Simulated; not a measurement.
# Sr2FeCoO6: one candidate structure, part 3 of 3

Aim: relax Sr2FeCoO6 from this start, structure listed in a database for this formula (P4/mmm, No. 123), and see where it ends.

DFT PBE, scalar-relativistic, plane waves, PAW. Earlier steps stand in the parts before.

## Step 4: Full relaxation

File input.yaml:

```yaml
crystal:
  lattice:
    - [3.8225177544, 0.0, 0.0]
    - [0.0, 3.8225177544, 0.0]
    - [0.0, 0.0, 7.7024831161]
  atoms:
    - { symbol: Sr, position: [0.5, 0.5, 0.7480127783] }
    - { symbol: Sr, position: [0.5, 0.5, 0.2519872217] }
    - { symbol: Fe, position: [0.0, 0.0, 0.0], spin: 2.9 }
    - { symbol: Co, position: [0.0, 0.0, 0.5], spin: 1.88 }
    - { symbol: O, position: [0.5, 0.0, 0.0], spin: 0.16 }
    - { symbol: O, position: [0.5, 0.0, 0.5], spin: 0.16 }
    - { symbol: O, position: [0.0, 0.5, 0.0], spin: 0.16 }
    - { symbol: O, position: [0.0, 0.5, 0.5], spin: 0.16 }
    - { symbol: O, position: [0.0, 0.0, 0.755109984] }
    - { symbol: O, position: [0.0, 0.0, 0.244890016] }
basis:
  ecutwfc: 420
kpoints:
  mp_grid: { grid: [10, 10, 6] }
hamiltonian:
  xc: pbe
scf:
  occupations: { method: gaussian, width: 0.1 }
output:
  forces: true
  stress: true
  eigenvalues: true
  populations: true
magnetization:
  spin_polarized: true
relax:
  adjacent_minimum: "off"
  f_tol: 0.01
  max_steps: 80
  cell: { stress_tol: 0.05 }
```

Launch:

```bash
$ dft run input.yaml --threads 1 --pin off --max-ram 2560MiB --backend cpu --events-out ev --progress --plain --runs-dir out
```

What it wrote:

```text
Warning: RAYON_NUM_THREADS=1 ignored (pool sized by the plan → 1); use --threads N
Engine: dft, x86_64-unknown-linux-gnu
Pseudopotentials: kind: paw
Pseudopotential: Sr, paw, valence charge 10, recommended cutoff 420 eV (normal), Sr.paw
Pseudopotential: Fe, paw, valence charge 16, recommended cutoff 420 eV (normal), Fe.paw
Pseudopotential: Co, paw, valence charge 17, recommended cutoff 420 eV (normal), Co.paw
Pseudopotential: O, paw, valence charge 6, recommended cutoff 420 eV (normal), O.paw
Functional definition: PBE
  parameter kappa = 0.804
  parameter beta = 0.06672455060314922
  exchange = pbe_x(kappa = kappa, mu = beta*pi^2/3)
  correlation = pbe_c(beta = beta)
Crystal: 10 atoms, lattice volume = 112.546 Å³
Basis set: ecut = 420 eV, 2201 PW (Γ), exchange–correlation on 54×54×108 points (8 copies of the dense FFT grid, shifted against one another)
Bands: 58, of which v1, the nominal top of the filled ones, is band 45 counted from 1 (44 counted from 0)
Symmetry: 16 space group operations
Space group: P4/mmm (ITA 123), of the structure as read, at distance tolerance 4.8e-5 Å
Magnetic group: BNS 123.339 (UNI 999), of the structure as read, at distance tolerance 4.8e-5 Å
k-points: 84 of 600
Non-local potential: Sr, projectors of the file, l = 0: 3, l = 1: 2, l = 2: 2
Non-local potential: Fe, projectors of the file, l = 0: 3, l = 1: 2, l = 2: 3, l = 3: 1
Non-local potential: Co, projectors of the file, l = 0: 3, l = 1: 2, l = 2: 3, l = 3: 1
Non-local potential: O, projectors of the file, l = 0: 2, l = 1: 2, l = 2: 1
PAW form: soft (Blöchl's): semilocal exchange-correlation on the pseudo side does not see the compensation charge
PAW one-centre angular grid: Sr, 110 points (default); XC on 64 Gauss nodes
PAW one-centre angular grid: Fe, 590 points (default); XC on 64 Gauss nodes
PAW one-centre angular grid: Co, 590 points (default); XC on 64 Gauss nodes
PAW one-centre angular grid: O, 110 points (default); XC on 64 Gauss nodes
Initial density: superposition of atomic densities (chi_scale 0.1, normalization cell, long waves kept (reshape's long-wave potential 0.02 eV rms))
Starting moments: Σ|m| = 5.42 μB on 6 of 10 sites
Initial wavefunctions: pseudopotential atomic-orbital guess
Functional: x = pbe(κ = 0.804, μ = 0.2195149727645171), c = pbe(β = 0.06672455060314922)
SCF iter   1: F=—  HF=-20099.963357 eV  |F-HF|=—  |Δ(HF+E_count)|=         —  Δρ=5.46e-2 (↑5.46e-2 ↓4.63e-2)  dr2=8.06e0  dr2_m=6.54e-1  M=5.953 μB ∫|m|=6.005 μB  β_m=0.30  ethr=3.10e-3  ⟨swp⟩=7.7  Hψ=42858  notcnv=0  defer=79
Mixer restart at iter 1: flushing history
preconditioner: auto → Kerker (q_TF=auto, 2.624 Å⁻¹)  [metal: Δε(μ)=0.002 eV  Ē_g=12.411 eV  σ=0.100 eV  W_gap=0.01  n_scr=38 (ndim 8)  ℏωp=29.1 eV  f_vac=0.000  D(μ)=5.07/eV (n_scr^D=46)]
spin=Collinear: Kerker preconditioning applied to the charge; magnetization (m = ρ↑ − ρ↓) channel mixes plain (no charge-response kernel on spin).
SCF iter   2: F=—  HF=-20099.751441 eV  |F-HF|=—  |Δ(HF+E_count)|=   2.12e-1  Δρ=3.09e-2 (↑3.09e-2 ↓2.91e-2)  dr2=2.82e0  dr2_m=3.25e-1  M=5.881 μB ∫|m|=5.950 μB  β_m=0.46  ethr=3.10e-3  ⟨swp⟩=2.6  Hψ=16335  notcnv=0  defer=982
SCF iter   3: F=—  HF=-20102.128334 eV  |F-HF|=—  |Δ(HF+E_count)|=    2.38e0  Δρ=1.48e-2 (↑1.48e-2 ↓1.37e-2)  dr2=7.36e-1  dr2_m=5.91e-2  M=5.827 μB ∫|m|=5.942 μB  β_m=0.63  ethr=3.10e-3  ⟨swp⟩=3.0  Hψ=15626  notcnv=0  defer=984
SCF iter   4: F=—  HF=-20103.435750 eV  |F-HF|=—  |Δ(HF+E_count)|=    1.31e0  Δρ=1.35e-2 (↑9.89e-3 ↓1.35e-2)  dr2=4.55e-1  dr2_m=1.15e-2  M=5.872 μB ∫|m|=6.011 μB  β_m=0.59  ethr=8.27e-4  ⟨swp⟩=2.7  Hψ=19100  notcnv=0  defer=1002
SCF iter   5: F=—  HF=-20103.403905 eV  |F-HF|=—  |Δ(HF+E_count)|=   3.18e-2  Δρ=3.44e-3 (↑3.44e-3 ↓3.31e-3)  dr2=4.90e-2  dr2_m=2.60e-3  M=5.869 μB ∫|m|=6.022 μB  β_m=0.75  ethr=5.11e-4  ⟨swp⟩=2.1  Hψ=15764  notcnv=0  defer=1003
SCF iter   6: F=—  HF=-20103.403864 eV  |F-HF|=—  |Δ(HF+E_count)|=         —  Δρ=3.64e-3 (↑2.99e-3 ↓3.64e-3)  dr2=3.07e-2  dr2_m=1.46e-3  M=5.904 μB ∫|m|=6.050 μB  β_m=0.75  ethr=5.50e-5  ⟨swp⟩=2.0  Hψ=18223  notcnv=0  defer=999
Mixer restart at iter 6: flushing history
SCF iter   7: F=—  HF=-20103.411348 eV  |F-HF|=—  |Δ(HF+E_count)|=   7.48e-3  Δρ=2.66e-3 (↑2.66e-3 ↓1.56e-3)  dr2=1.25e-2  dr2_m=5.58e-4  M=5.892 μB ∫|m|=6.039 μB  β_m=0.64  ethr=3.45e-5  ⟨swp⟩=2.0  Hψ=18165  notcnv=0  defer=1000
SCF iter   8: F=—  HF=-20103.408628 eV  |F-HF|=—  |Δ(HF+E_count)|=   2.72e-3  Δρ=1.06e-3 (↑5.26e-4 ↓1.06e-3)  dr2=2.45e-3  dr2_m=1.91e-4  M=5.901 μB ∫|m|=6.046 μB  β_m=0.73  ethr=1.40e-5  ⟨swp⟩=2.0  Hψ=18317  notcnv=0  defer=998
SCF iter   9: F=—  HF=-20103.409138 eV  |F-HF|=—  |Δ(HF+E_count)|=   5.10e-4  Δρ=7.66e-4 (↑4.53e-4 ↓7.66e-4)  dr2=1.08e-3  dr2_m=4.33e-5  M=5.897 μB ∫|m|=6.042 μB  β_m=0.63  ethr=2.75e-6  ⟨swp⟩=2.3  Hψ=14838  notcnv=0  defer=998
SCF iter  10: F=—  HF=-20103.409015 eV  |F-HF|=—  |Δ(HF+E_count)|=   1.22e-4  Δρ=2.66e-4 (↑2.66e-4 ↓2.55e-4)  dr2=1.48e-4  dr2_m=5.28e-6  M=5.899 μB ∫|m|=6.044 μB  β_m=0.67  ethr=1.21e-6  ⟨swp⟩=2.0  Hψ=17276  notcnv=0  defer=998
SCF iter  11: F=—  HF=-20103.409072 eV  |F-HF|=—  |Δ(HF+E_count)|=   5.70e-5  Δρ=1.65e-4 (↑1.05e-4 ↓1.65e-4)  dr2=5.88e-5  dr2_m=1.84e-6  M=5.900 μB ∫|m|=6.045 μB  β_m=0.83  ethr=1.66e-7  ⟨swp⟩=2.1  Hψ=14928  notcnv=0  defer=998
SCF iter  12: F=—  HF=-20103.408537 eV  |F-HF|=—  |Δ(HF+E_count)|=   5.36e-4  Δρ=5.12e-5 (↑3.90e-5 ↓5.12e-5)  dr2=1.03e-5  dr2_m=2.27e-7  M=5.900 μB ∫|m|=6.045 μB  β_m=0.82  ethr=6.61e-8  ⟨swp⟩=2.0  Hψ=17086  notcnv=0  defer=998
SCF iter  13: F=—  HF=-20103.408536 eV  |F-HF|=—  |Δ(HF+E_count)|=   7.23e-8  Δρ=1.55e-5 (↑1.36e-5 ↓1.55e-5)  dr2=5.89e-7  dr2_m=1.19e-7  M=5.900 μB ∫|m|=6.045 μB  β_m=0.91  ethr=1.16e-8  ⟨swp⟩=2.2  Hψ=14015  notcnv=0  defer=998
SCF iter  14: F=—  HF=-20106.047440 eV  |F-HF|=—  |Δ(HF+E_count)|=         —  Δρ=1.66e-1 (↑1.66e-1 ↓1.65e-1)  dr2=9.01e-3  dr2_m=2.83e1  M=1.625 μB ∫|m|=5.282 μB  β_m=1.00  ethr=6.62e-10  ⟨swp⟩=2.1  Hψ=14120  notcnv=0  defer=998
Mixer restart at iter 14: flushing history
SCF iter  15: F=—  HF=-20103.238562 eV  |F-HF|=—  |Δ(HF+E_count)|=    2.81e0  Δρ=2.04e-2 (↑8.53e-3 ↓2.04e-2)  dr2=1.43e-1  dr2_m=2.10e-1  M=1.441 μB ∫|m|=5.485 μB  β_m=0.91  ethr=5.62e-5  ⟨swp⟩=3.4  Hψ=22202  notcnv=0  defer=1004
SCF iter  16: F=—  HF=-20103.253360 eV  |F-HF|=—  |Δ(HF+E_count)|=   1.48e-2  Δρ=1.95e-2 (↑1.95e-2 ↓3.89e-3)  dr2=3.07e-1  dr2_m=7.91e-2  M=1.318 μB ∫|m|=5.665 μB  β_m=0.96  ethr=5.62e-5  ⟨swp⟩=2.5  Hψ=20229  notcnv=0  defer=1082
SCF iter  17: F=—  HF=-20103.296487 eV  |F-HF|=—  |Δ(HF+E_count)|=   4.31e-2  Δρ=1.36e-2 (↑1.17e-2 ↓1.36e-2)  dr2=4.10e-1  dr2_m=6.51e-3  M=1.300 μB ∫|m|=5.595 μB  β_m=0.76  ethr=5.62e-5  ⟨swp⟩=3.3  Hψ=21752  notcnv=0  defer=994
SCF iter  18: F=—  HF=-20103.225957 eV  |F-HF|=—  |Δ(HF+E_count)|=   7.05e-2  Δρ=2.85e-3 (↑2.85e-3 ↓1.21e-3)  dr2=1.74e-2  dr2_m=1.54e-3  M=1.224 μB ∫|m|=5.718 μB  β_m=0.69  ethr=5.62e-5  ⟨swp⟩=2.0  Hψ=19739  notcnv=0  defer=1035
SCF iter  19: F=—  HF=-20103.225258 eV  |F-HF|=—  |Δ(HF+E_count)|=         —  Δρ=1.10e-3 (↑1.10e-3 ↓6.62e-4)  dr2=4.55e-3  dr2_m=1.20e-4  M=1.220 μB ∫|m|=5.710 μB  ethr=1.95e-5  ⟨swp⟩=2.0  Hψ=12305  notcnv=0  defer=1033
Mixer restart at iter 19: flushing history
SCF iter  20: F=—  HF=-20103.408537 eV  |F-HF|=—  |Δ(HF+E_count)|=         —  Δρ=4.75e-5 (↑9.76e-6 ↓4.75e-5)  dr2=3.33e-6  dr2_m=4.32e-7  M=5.899 μB ∫|m|=6.044 μB  β_m=0.69  ethr=6.62e-10  ⟨swp⟩=3.9  Hψ=26758  notcnv=0  defer=905
SCF iter  21: F=—  HF=-20103.408537 eV  |F-HF|=—  |Δ(HF+E_count)|=   8.97e-8  Δρ=5.11e-5 (↑3.10e-5 ↓5.11e-5)  dr2=5.01e-6  dr2_m=1.53e-7  M=5.899 μB ∫|m|=6.045 μB  β_m=0.50  ethr=6.62e-10  ⟨swp⟩=2.0  Hψ=18774  notcnv=0  defer=905
SCF iter  22: F=—  HF=-20103.408537 eV  |F-HF|=—  |Δ(HF+E_count)|=   1.59e-7  Δρ=1.61e-5 (↑5.42e-6 ↓1.61e-5)  dr2=4.42e-7  dr2_m=3.69e-8  M=5.899 μB ∫|m|=6.045 μB  β_m=0.58  ethr=6.62e-10  ⟨swp⟩=2.0  Hψ=17235  notcnv=0  defer=905
SCF iter  23: F=—  HF=-20103.408537 eV  |F-HF|=—  |Δ(HF+E_count)|=   4.17e-8  Δρ=1.02e-5 (↑2.32e-6 ↓1.02e-5)  dr2=1.85e-7  dr2_m=2.07e-8  M=5.899 μB ∫|m|=6.045 μB  β_m=0.79  ethr=4.97e-10  ⟨swp⟩=1.5  Hψ=9910  notcnv=0  defer=905
SCF iter  24: F=—  HF=-20103.408537 eV  |F-HF|=—  |Δ(HF+E_count)|=   1.03e-8  Δρ=9.83e-7 (↑9.83e-7 ↓9.33e-7)  dr2=1.01e-8  dr2_m=8.32e-11  M=5.899 μB ∫|m|=6.045 μB  β_m=0.90  ethr=2.08e-10  ⟨swp⟩=1.9  Hψ=11914  notcnv=0  defer=905
SCF iter  25: F=-20103.408537 eV  HF=-20103.408537 eV  |F-HF|=3.88e-8  |Δ(HF+E_count)|=   2.48e-9  Δρ=4.78e-6 (↑1.52e-6 ↓4.78e-6)  dr2=4.30e-8  dr2_m=3.47e-9  M=5.899 μB ∫|m|=6.045 μB  ethr=1.13e-11  ⟨swp⟩=8.9  Hψ=40354  notcnv=0
SCF 1 converged in 25 iterations: F = -20103.408537 eV  dr2 = 4.30e-8
relax step   1: F+E_penalty+E_count = -20103.40853666 eV  Δ(F+E_penalty+E_count) = +0.000e0 eV  max|allowed force component| = 9.792e-2 eV/Å  Δτ_max = 0.0000 Å  P = +0.310 GPa  Ω = 112.546 Å³  (25 SCF iters, dr2 threshold 1.00e-7 eV, accepted)
[... 20 lines left out ...]
relax step   2: F+E_penalty+E_count = -20103.40754388 eV  Δ(F+E_penalty+E_count) = +9.928e-4 eV  max|allowed force component| = 1.203e-1 eV/Å  Δτ_max = 0.0270 Å  P = +0.146 GPa  Ω = 112.688 Å³  energy of the carried Pulay correction = -6.144e-4 eV  (12 SCF iters, dr2 threshold 5.99e-7 eV, rejected (line search))
[... 20 lines left out ...]
relax step   3: F+E_penalty+E_count = -20103.40916562 eV  Δ(F+E_penalty+E_count) = -6.290e-4 eV  max|allowed force component| = 1.546e-2 eV/Å  Δτ_max = 0.0126 Å  P = +0.056 GPa  Ω = 112.737 Å³  energy of the carried Pulay correction = -8.221e-4 eV  (15 SCF iters, accepted)
[... 15 lines left out ...]
relax step   4: F+E_penalty+E_count = -20103.40892225 eV  Δ(F+E_penalty+E_count) = +2.434e-4 eV  max|allowed force component| = 5.092e-3 eV/Å  Δτ_max = 0.0011 Å  P = -0.024 GPa  Ω = 112.803 Å³  energy of the carried Pulay correction = -1.106e-3 eV  (10 SCF iters, dr2 threshold 2.60e-8 eV, accepted)
[... 26 lines left out ...]
relax step   5: F+E_penalty+E_count = -20103.41001067 eV  Δ(F+E_penalty+E_count) = -1.088e-3 eV  max|allowed force component| = 5.161e-3 eV/Å  Δτ_max = 0.0000 Å  P = -0.007 GPa  Ω = 112.803 Å³  stress off target by 1.70e-2 GPa  SCF on the basis re-selected at this cell (its energy is not comparable with the rows above)  (18 SCF iters)
basis re-selected at this cell: Δ(F+E_penalty+E_count) = -1.088e-3 eV, ΔP = +0.016 GPa vs the last step (what re-selecting the basis moved, of the pressure what is left beyond the Pulay correction that the steps carried, after the strain that the cell walked since its last selection, with what the two solves' SCF thresholds leave and, on support functions, any second-order correction that the steps lacked; it is no measure of the basis error at this ecutwfc). This SCF's stress stands 1.70e-2 GPa from its target on what of the cell is left free (relax.cell.stress_tol is 5.00e-2 GPa) and its largest allowed force component is 5.16e-3 eV/Å (relax.f_tol is 1.00e-2 eV/Å): within both
SCF converged after 18 iterations
Magnetization: 5.9204 μB (47.4602 up, 41.5398 down)
Absolute magnetization: 6.0736 μB (∫|ρ↑−ρ↓|, with the PAW one-centre terms)
Spin contamination: 0.0924 ħ² per cell (⟨S²⟩ above its minimum at these occupations)
Per-site moments (μB) at R_I (Å): [(0.00952736280996943, 1.1156490702765887), (0.009527362809969377, 1.1156490702765887), (2.613089527020856, 0.7783088860412156), (1.8374272558035145, 0.7887793794499898), (0.14261977982066348, 0.7887793794499898), (0.18870975533767978, 0.7887793794499898), (0.14261977982066365, 0.7887793794499898), (0.18870975533768017, 0.7887793794499898), (0.13334389467764393, 0.7783088860412163), (0.13334389467764496, 0.7783088860412156)]
Free energy (F): -20103.410011 eV
Harris-Foulkes:  -20103.410011 eV  (|F-HF|=3.27e-11)
Internal energy: -20103.391603 eV  (E = F + TS)
E sigma→0 (E₀):  -20103.400807 eV
Entropy (-TS):   -0.018408 eV (-1.841 meV/atom)
Fermi energy:    10.692657 eV
--- Per-component energies (eV) ---
  E_band       = -758.670490
  E_kinetic    = 2331.428312
  E_local      = -9726.959343  (includes V_loc(G=0)·N_el)
  E_nonlocal   = 1357.087752
  E_hartree    = 3791.418146
  E_xc         = -1066.715114
  E_vxc        = -1246.769396  (∫ρ·V_xc dr)
  E_paw        = -9204.906641  (= ΣΔE_a)
  E_vpaw       = -1056.310628  (= ΣTr[D̂ρ^β])
  E_aug_tail   = 0.016001  (compensation charges beyond the density's cutoff)
  E_ewald      = -7584.760717
  E_smearing   = -0.018408  (= −TS)
  E_closure    = 0.000000  (closes the sum)
  Σ components = -20103.410011   (vs F -20103.410011, Δ=0.00e0)
--- Forces (eV/Å), atoms counted from 1 ---
  atom   1  Sr     0.00000000     0.00000000     0.00087448
  atom   2  Sr     0.00000000     0.00000000    -0.00087448
  atom   3  Fe    -0.00000000    -0.00000000     0.00000000
  atom   4  Co    -0.00000000     0.00000000     0.00000000
  atom   5  O      0.00000000     0.00000000     0.00000000
  atom   6  O      0.00000000     0.00000000     0.00000000
  atom   7  O     -0.00000000     0.00000000     0.00000000
  atom   8  O      0.00000000     0.00000000     0.00000000
  atom   9  O      0.00000000     0.00000000     0.00516058
  atom  10  O      0.00000000     0.00000000    -0.00516058
  max |Σ_I F_I| component: 2.76e-30 eV/Å
--- Stress (GPa, compression-positive) ---
       -0.017008      -0.000000      -0.000000
       -0.000000      -0.017008       0.000000
       -0.000000       0.000000       0.011543
  P = ⅓ Tr σ = -0.0075 GPa (-0.075 kbar)
--- Band table (eV; the first three rows and the last of 168) ---
  k-point 0 ↑: bands = ["-86.7889", "-79.4710", "-50.0653", "-50.0653", "-49.8406", "-45.4822", "-45.4311", "-45.4311", "-22.1047", "-22.0746", "-8.0493", "-7.9794", "-6.5699", "-6.5048", "-6.4511", "-6.4029", "-4.1307", "-4.1102", "-4.1102", "-4.0399", "-4.0399", "-3.5877", "4.3871", "6.1872", "6.1872", "6.2448", "6.2448", "6.2460", "6.2953", "6.2953", "7.1191", "7.2647", "7.3629", "7.3629", "7.4781", "8.0290", "8.4067", "8.4902", "8.6355", "8.8054", "8.8703", "8.8703", "9.0540", "9.0540", "9.6051", "9.6051", "9.6053", "9.9232", "9.9232", "11.2130", "15.9307", "15.9978", "16.9370", "17.8031", "18.1086", "18.6194", "18.6194", "18.6771"]
[... 3 lines left out ...]
--- Relaxed structure (4 steps of the walk, 3 accepted, 1 SCFs on fresh bases) ---
  F+E_penalty+E_count = -20103.41001067 eV   max|allowed force component| = 5.161e-3 eV/Å   (the final SCF, on the basis selected at the relaxed cell)
  cell:  # Å, volume = 112.8026 Å³
    - [3.8243848700605563, 7.624009147619196e-35, 0.0]
    - [7.624009147619196e-35, 3.8243848700605563, 1.4771517723512193e-34]
    - [0.0, 2.976503267605714e-34, 7.712513024828839]
  atoms:
    - { symbol: Sr, position: [0.5, 0.5, 0.749673124104779] }
    - { symbol: Sr, position: [0.5, 0.5, 0.2503268758952209] }
    - { symbol: Fe, position: [-3.4043511364633715e-35, -1.616316445047286e-35, -1.562750865011302e-36] }
    - { symbol: Co, position: [3.258956460812998e-35, -4.920293592229249e-37, 0.5] }
    - { symbol: O, position: [0.5, -6.716200753392835e-36, 3.217223493417518e-86] }
    - { symbol: O, position: [0.5, 1.3678416186397113e-35, 0.5] }
    - { symbol: O, position: [-4.31460545102577e-35, 0.5, -1.5627508650113033e-36] }
    - { symbol: O, position: [2.593486752464001e-35, 0.5, 0.5] }
    - { symbol: O, position: [-3.508907375298241e-35, -7.552650664071788e-36, 0.7553573764307708] }
    - { symbol: O, position: [-2.1705875182119035e-35, -9.127144613585132e-36, 0.24464262356922895] }
--- Löwdin populations: 10 sites ---
  site symbol       q [e]    m [muB]
     0     Sr      8.2890     0.0111
     1     Sr      8.2890     0.0111
     2     Fe     14.7246     2.6740
     3     Co     15.7212     1.8227
     4      O      6.8665     0.2203
     5      O      6.8804     0.2619
     6      O      6.8665     0.2203
     7      O      6.8804     0.2619
     8      O      6.8921     0.2018
     9      O      6.8921     0.2018
  spilling = 0.007845 (of n_electrons = 89.000000)
```

Run time: 5.7 min. Hardware: 1 thread of Intel Xeon 6975P-C (Granite Rapids), shared host; peak memory 1.3 GiB.

Step by step:

| step | E - E(step 1) (eV/cell) | largest force component (eV/Å) | pressure (GPa) | volume (Å³) |
| --- | --- | --- | --- | --- |
| 1 | 0.0000 | 0.0979 | 0.31 | 112.55 |
| 2 | 0.0010 | 0.1203 | 0.15 | 112.69 |
| 3 | -0.0006 | 0.0155 | 0.06 | 112.74 |
| 4 | -0.0004 | 0.0051 | -0.02 | 112.80 |
| 5 | -0.0015 | 0.0052 | -0.01 | 112.80 |

Step 1 is the start. Step 5 repeats the geometry before it on a plane-wave basis chosen anew for that cell, so its energy need not be comparable with the rows above. Step 2 was tried and not accepted.

|  | before | after | change |
| --- | --- | --- | --- |
| a (Å) | 3.823 | 3.824 | 0.0 % |
| b (Å) | 3.823 | 3.824 | 0.0 % |
| c (Å) | 7.702 | 7.713 | +0.1 % |
| volume (Å³/atom) | 11.25 | 11.28 | +0.2 % |
| shortest distance (Å) | 1.886 | 1.887 | 0.0 % |
| space group (0.01 Å) | P4/mmm | P4/mmm | same |

The run keeps the 16 symmetry operations of the start, so it could not have lowered the symmetry.

Per atom:

| atom | moment in the atom's sphere (μB) | Löwdin electrons |
| --- | --- | --- |
| Sr1 | 0.01 | 8.29 |
| Sr2 | 0.01 | 8.29 |
| Fe3 | 2.61 | 14.72 |
| Co4 | 1.84 | 15.72 |
| O5 | 0.14 | 6.87 |
| O6 | 0.19 | 6.88 |
| O7 | 0.14 | 6.87 |
| O8 | 0.19 | 6.88 |
| O9 | 0.13 | 6.89 |
| O10 | 0.13 | 6.89 |

The Löwdin counts miss 0.70 of the 89 electrons, which the atomic orbitals do not span, so they are no charges.

## Step 5: Results

This closing draws on all 3 parts. Changes of volume or cell count from the first structure of part 1.

Formation energies count from the elements, computed with the same settings in runs not shown here.

```
                          quantity                                                                      value
                              cell  a = 3.824 Å, b = 3.824 Å, c = 7.713 Å, α = 90.00°, β = 90.00°, γ = 90.00°
                       space group                                                           P4/mmm (No. 123)
                            volume                                                              11.28 Å³/atom
                   gap on the mesh                                                               none (metal)
formation energy from the elements                                                             -1.851 eV/atom
                    largest moment                                                                    2.61 μB
```

What this shows: The space group stayed P4/mmm, and from the first guess the volume went from 11.76 to 11.28 Å³/atom. With -1.85 eV/atom it lies under the elements, which doesn't yet make it stable against other compounds of them.
